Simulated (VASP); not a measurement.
TaInS2, 4 atoms in the cell. It takes space group P-6m2 (No. 187, hexagonal). Conventional cell: a = 3.316 Å, b = 3.316 Å, c = 8.830 Å, α = 90.00°, β = 90.00°, γ = 120.00°. Ta (site symmetry -6m2) has 6 S at 2.47 Å as nearest neighbours. In (site symmetry -6m2) is surrounded by 2 S at 2.86 Å. Around S (site symmetry 3m) lie 3 Ta at 2.47 Å. The cell comes from a database or a generator and needn't be the stable form of this composition.

```yaml
Program: VASP 6.6.1
Task: single point
Functional: PBE
Potentials_or_basis: VASP PAW PBE potentials, release 64 (Ta_pv, In_d, S)
Cutoff: 520 eV
k_mesh: 9 × 9 × 3
Occupations: fermi-dirac, width 0.05 eV
Spin: no spin polarisation
Further_INCAR_settings: ALGO = Normal; EDIFF = 1e-07; NBANDS = 26
```

Potentials or basis: VASP PAW PBE potentials, release 64 (Ta_pv, In_d, S).

Launch:

```console
$ cat potpaw_PBE.64/Ta_pv/POTCAR potpaw_PBE.64/In_d/POTCAR potpaw_PBE.64/S/POTCAR > POTCAR
$ mpirun -np 1 vasp_std > vasp.out
```

Hardware: 1 thread of Intel(R) Xeon(R) Platinum 8375C CPU @ 2.90GHz (Ice Lake), on a shared host.

Task: How long does it take, and how much memory?

Result: It took 92 s on 1 thread of Intel(R) Xeon(R) Platinum 8375C CPU @ 2.90GHz (Ice Lake) (shared host), peak memory 0.24 GiB. Counts: scf iterations 17, k points 24.
